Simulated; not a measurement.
**LiO: convergence with ecutfock ratio**

Input of the first run (ecutfock ratio 1); the others differ in this setting and in those tied to it:

The input input.yaml:

```yaml
crystal:
  lattice:
    - [2.671606, 0.0, 0.0]
    - [0.0, 2.671606, 0.0]
    - [0.0, 0.0, 2.131882]
  atoms:
    - { symbol: O, position: [0.5, 0.5, 0.5] }
    - { symbol: Li, position: [0.0, 0.0, 0.0] }
hamiltonian:
  xc: pbe0
  pseudopotentials: { kind: paw }
kpoints:
  mp_grid: { grid: [5, 5, 6] }
scf:
  occupations: { method: fermi_dirac, width: 0.1 }
  exx: { ecutfock_ratio: 1 }
output:
  forces: true
  stress: true
  eigenvalues: true
```

Potentials or basis: built-in PAW.

Run with:

```sh
$ dft run input.yaml --threads 2 --pin off --max-ram 5632MiB --backend cpu --events-out ev --progress --plain --runs-dir out
```

The cell comes from a database or a generator and needn't be the stable form of this composition.

Hardware: 2 threads of Arm Neoverse V1, on a shared host.

```csv
ecutfock ratio,"energy less the tightest run, at zero smearing (meV/atom)",SCF cycles,CPU time (s),peak memory (GiB)
1,17.02,30,10,0.4
2,0.23,32,11,0.43
3,0.00,31,11,0.46
4,0.00,31,11,0.49
```

Against the tightest run, the energy stays within 1 meV/atom from 2 on. The tightest run that finished is the yardstick and may itself not be fully converged.

Caveat, for the tightest run too: the k mesh is coarse (spacing up to 0.49 Å⁻¹), so the values aren't converged, least of all with exact exchange; an odd number of electrons without spin polarisation forces a metal; a magnetic or distorted state may lie lower.
